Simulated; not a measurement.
TaP:

```
Ta P
1.0
    -1.66250    1.66250    5.70070
     1.66250   -1.66250    5.70070
     1.66250    1.66250   -5.70070
Ta P
2 2
Direct
  0.74958 0.74958 0.00000
  0.49958 0.99958 0.50000
  0.16642 0.16642 0.00000
  0.91642 0.41642 0.50000
```

The cell is a database's computed one.

Base run:

```yaml
Program: an electronic-structure code
Functional: PBE
Potentials_or_basis: built-in PAW
Cutoff: "420 eV (not typed: the program's choice for these potentials)"
k_mesh: 8 × 8 × 8
Occupations: fermi-dirac, width 0.05 eV
Spin: spin-orbit coupling, no magnetisation
```

Its results: band gap on the k mesh none (metal or under the smearing width); pressure 1.6 GPa; largest force 0.017 eV/Å.

The run is repeated on the same cell with these changes: functional from PBE to LDA. What comes out?

Band gap on the k mesh none (metal or under the smearing width); pressure -8.0 GPa; largest force 0.016 eV/Å.

LDA binds more tightly than PBE, so the same cell stands under less pressure.

Caveats: the PAW data sets come from PBE, with cores solved anew for the run's functional, which leaves a small shift of forces and pressure (some runs).

Wall times with 4 atoms in the input: LDA band structure with spin-orbit coupling, 2.1 min; PBE band structure with spin-orbit coupling, 2.4 min. They ran on one thread of Intel Xeon at 2.3 GHz. This isn't a like-for-like benchmark. The hosts were shared, and the program was a development build.
